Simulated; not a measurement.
Crystal: Sn2Pt.

```
Pt Sn
1.0
     0.00000    3.21250    3.21250
     3.21250    0.00000    3.21250
     3.21250    3.21250    0.00000
Pt Sn
1 2
Direct
  0.00000 0.00000 0.00000
  0.75000 0.75000 0.75000
  0.25000 0.25000 0.25000
```

| Item | Value |
| --- | --- |
| Program | unnamed code |
| Task | relaxation of cell and atoms |
| Functional | RPBE |
| Dispersion | D4 |
| Potentials or basis | built-in PAW |
| Cutoff | 420 eV (not typed: the program's choice for these potentials) |
| k mesh | 7 × 7 × 7 |
| Occupations | fermi-dirac, width 0.05 eV |
| Spin | no spin polarisation |

At the start: volume 22.10 Å³/atom.

**Question.** How do energy, volume and symmetry change on relaxing?

**Answer.** It ends after 4 steps and the volume is 22.51 Å³/atom (+1.9 %); space group Fm-3m (No. 225, to 0.05 Å).

Step by step:
```tsv
step	energy change (eV)	largest force (eV/Å)	volume (Å³)
1	0.0000	0.0000	66.31
2	-0.0070	0.0000	67.61
3	-0.0071	0.0000	67.54
4	-0.0078	0.0000	67.54
```

Final structure:
```yaml
crystal:
  lattice:
    - [0.00000, 3.23222, 3.23222]
    - [3.23222, 0.00000, 3.23222]
    - [3.23222, 3.23222, 0.00000]
  atoms:
    - { symbol: Pt, position: [0.00000, 0.00000, 0.00000] }
    - { symbol: Sn, position: [0.75000, 0.75000, 0.75000] }
    - { symbol: Sn, position: [0.25000, 0.25000, 0.25000] }
```

Caveat: the plane-wave basis is chosen anew once the cell has moved, so the energies of steps on either side of that aren't comparable; pairwise dispersion overbinds metals, which lowers pressure and volume; the PAW data sets come from PBE, with cores solved anew for the run's functional, which leaves a small shift of forces and pressure.

Cost: a run of the RPBE+D4 cell relaxation behind this (3 atoms in its input) took 8.4 s of wall time on one thread of Intel Xeon at 2.3 GHz, with a peak memory of 0.4 GiB. Command: `dft run input.yaml --threads 1 --pin off --max-ram 3584MiB --backend cpu --events-out ev --progress --plain --runs-dir out`. The host was shared, so the time is rough. The program was a development build.
